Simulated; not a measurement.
## Calculated field gradients at the nuclei for HgHOF

The cell is a computed structure from the Materials Project (it need not be an observed phase).

```cif
data_HgHOF
_symmetry_space_group_name_H-M 'P2_12_12_1'
_symmetry_Int_Tables_number 19
_cell_length_a 5.0132
_cell_length_b 6.2176
_cell_length_c 7.0221
_cell_angle_alpha 90.000
_cell_angle_beta 90.000
_cell_angle_gamma 90.000
loop_
_atom_site_label
_atom_site_type_symbol
_atom_site_symmetry_multiplicity
_atom_site_Wyckoff_symbol
_atom_site_fract_x
_atom_site_fract_y
_atom_site_fract_z
Hg Hg 4 a 0.2510 0.5002 0.1242
H H 4 a 0.6429 0.5042 0.3757
O O 4 a 0.4672 0.5907 0.3750
F F 4 a 0.4021 0.1083 0.6248
```

One atom of each set is listed.

The numbers come from a DFT calculation (r2SCAN, plane waves and PAW, scalar-relativistic, 500 eV cutoff, Γ-centred 5×4×4 k-points, Fermi–Dirac smearing 0.02 eV).

Conventions: |V_zz| ≥ |V_yy| ≥ |V_xx|, η = (V_xx − V_yy)/V_zz, C_Q = eQV_zz/h.

²⁰¹Hg: I = 3/2, Q = 387.0 mb; ²H: I = 1, Q = 2.858 mb; ¹⁷O: I = 5/2, Q = -25.58 mb. Quadrupole moments are those of Pyykkö's year-2017 table.

Problem. What field gradients does the calculation give at each kind of site?

Solution. 

```csv
site,atoms,first shell,"V_xx, V_yy, V_zz (10²¹ V/m²)",η,C_Q (MHz)
Hg,4,"2 O at 2.14 Å, angle 180°; also 3 F at 2.55–2.57 Å, 1 O at 2.91 Å","14.56, 25.1, -39.7",0.27,-371
H,4,1 O at 1.03 Å; also 1 F at 1.48 Å,"-0.89, -1.04, 1.93",0.08,0.133
O,4,"1 H at 1.03 Å, 2 Hg at 2.14 Å; also 1 Hg at 2.91 Å","3.67, 4.34, -8.00",0.08,4.95
F,4,3 Hg at 2.55–2.57 Å; also 1 H at 1.48 Å,"-0.35, -2.01, 2.36",0.70,–
```

At Hg V_zz points along the line of its two bonds (within 2°). At H V_zz points along its bond to O (within 1°). 

F has no stable isotope with a ground-state quadrupole moment in the table, so no C_Q is given.

At this cell the principal stresses reach 5 GPa in size with r2SCAN, which can matter for small gradients. The largest force is 0.5 eV/Å, so the atoms aren't at the calculated equilibrium and relaxing them would move these values. Spin–orbit coupling is left out, which by the program's warning shifts gradients at and beside Hg by some per cent, and by up to a factor of two.

Run time: the run behind this (16 atoms in its input) took 63 s on one thread of Intel Xeon Platinum 8488C (Sapphire Rapids). The command was `dft run input.yaml --threads 1 --pin off --max-ram 2560MiB --backend cpu --events-out ev --progress --plain --runs-dir out`. The host was shared, and the program was a development build.
